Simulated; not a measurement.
## LiFePO₄: Quadrupolar parameters

The cell is a measured structure from the Crystallography Open Database (COD) whose atoms were relaxed with PBE, the cell held.

```cif
data_structure
_symmetry_space_group_name_H-M 'P 1'
_symmetry_Int_Tables_number 1
_cell_length_a 10.3244
_cell_length_b 6.0064
_cell_length_c 4.6901
_cell_angle_alpha 90.000
_cell_angle_beta 90.000
_cell_angle_gamma 90.000
_cell_volume 290.84
loop_
_atom_site_label
_atom_site_type_symbol
_atom_site_fract_x
_atom_site_fract_y
_atom_site_fract_z
_atom_site_occupancy
Li1 Li 0.00000 0.00000 0.00000 1
Li2 Li 0.50000 0.00000 0.50000 1
Li3 Li 0.50000 0.50000 0.50000 1
Li4 Li 0.00000 0.50000 0.00000 1
Fe5 Fe 0.28177 0.25000 0.97441 1
Fe6 Fe 0.21823 0.75000 0.47441 1
Fe7 Fe 0.78177 0.25000 0.52559 1
Fe8 Fe 0.71823 0.75000 0.02559 1
P9 P 0.09432 0.25000 0.41993 1
P10 P 0.40568 0.75000 0.91993 1
P11 P 0.59432 0.25000 0.08007 1
P12 P 0.90568 0.75000 0.58007 1
O13 O 0.09442 0.25000 0.74717 1
O14 O 0.40558 0.75000 0.24717 1
O15 O 0.59442 0.25000 0.75283 1
O16 O 0.90558 0.75000 0.25283 1
O17 O 0.45582 0.25000 0.21057 1
O18 O 0.04418 0.75000 0.71057 1
O19 O 0.95582 0.25000 0.28943 1
O20 O 0.54418 0.75000 0.78943 1
O21 O 0.16633 0.04427 0.28585 1
O22 O 0.33367 0.95573 0.78585 1
O23 O 0.66633 0.45573 0.21415 1
O24 O 0.83367 0.54427 0.71415 1
O25 O 0.83367 0.95573 0.71415 1
O26 O 0.66633 0.04427 0.21415 1
O27 O 0.33367 0.54427 0.78585 1
O28 O 0.16633 0.45573 0.28585 1
```

Atoms are numbered from 1 in the order listed; like atoms form one site, named after its first atom.

The numbers come from a DFT calculation (PBE+U (U = 4.0 eV on Fe d), plane waves and PAW, scalar-relativistic, collinear spin, 420 eV cutoff, Γ-centred 3×4×5 k-points, Fermi–Dirac smearing 0.02 eV). Start moments as typed (μB): 0 0 0 0 4 4 -4 -4 0 0 0 0 0 0 0 0 0 0 0 0 0 0 0 0 0 0 0 0 by atom.

C_Q = eQV_zz/h, which is 24.18 MHz for Q = 1 b and V_zz = 10²¹ V/m²; η = (V_xx − V_yy)/V_zz.

Li-6: I = 1, Q = -0.8080 mb; ¹⁷O: I = 5/2, Q = -25.58 mb. Q values from Pyykkö, Mol. Phys. 116, 1328 (2018).

(1) What field gradients does the calculation give at each kind of site?

Results:

(1) 

```json
{"site": "Li", "atoms (order as listed)": "1, 2, 3, 4", "first shell": "6 O at 2.07–2.19 Å", "V_zz (10²¹ V/m²)": "0.082", "η": "0.66", "C_Q (MHz)": "-0.002"}
{"site": "Fe", "atoms (order as listed)": "5, 6, 7, 8", "first shell": "6 O at 2.05–2.25 Å", "V_zz (10²¹ V/m²)": "17.18", "η": "0.45", "C_Q (MHz)": "–"}
{"site": "P", "atoms (order as listed)": "9, 10, 11, 12", "first shell": "4 O at 1.53–1.57 Å", "V_zz (10²¹ V/m²)": "-1.58", "η": "0.53", "C_Q (MHz)": "–"}
{"site": "O13", "atoms (order as listed)": "13, 14, 15, 16", "first shell": "1 P at 1.53 Å, 2 Li at 2.15 Å, 1 Fe at 2.21 Å", "V_zz (10²¹ V/m²)": "8.51", "η": "0.30", "C_Q (MHz)": "-5.26"}
{"site": "O17", "atoms (order as listed)": "17, 18, 19, 20", "first shell": "1 P at 1.56 Å, 2 Li at 2.07 Å, 1 Fe at 2.11 Å", "V_zz (10²¹ V/m²)": "8.63", "η": "0.28", "C_Q (MHz)": "-5.34"}
{"site": "O21", "atoms (order as listed)": "21, 22, 23, 24, 25, 26, …", "first shell": "1 P at 1.57 Å, 2 Fe at 2.05–2.25 Å, 1 Li at 2.19 Å", "V_zz (10²¹ V/m²)": "8.53", "η": "0.44", "C_Q (MHz)": "-5.28"}
```

At O13, O17 and O21 V_zz points along its shortest bond, to P (within 4°) in each case.

Fe, P have no stable isotope with a ground-state quadrupole moment in the table, so no C_Q is given.

The largest force is 0.3 eV/Å, so the atoms aren't at the calculated equilibrium and relaxing them would move these values. Runs of this kind can end above the lowest electronic state. With these PAW files V_zz is typically within 2 to 3 % of all-electron values, but misses above 10 % occur on Fe, Li. The magnetic order is the one that the run reached from its start moments, not necessarily the measured one; the program found signs of a lower order.

The run behind this (28 atoms in its input) took 1.8 min of wall time on 4 threads of Intel Xeon 6975P-C (Granite Rapids), with a peak memory of 4.3 GiB. The command was `dft run input.yaml --threads 4 --pin off --max-ram 10240MiB --backend cpu --events-out ev --progress --plain --runs-dir out`. The host was shared, so the time is rough. The program was a development build.
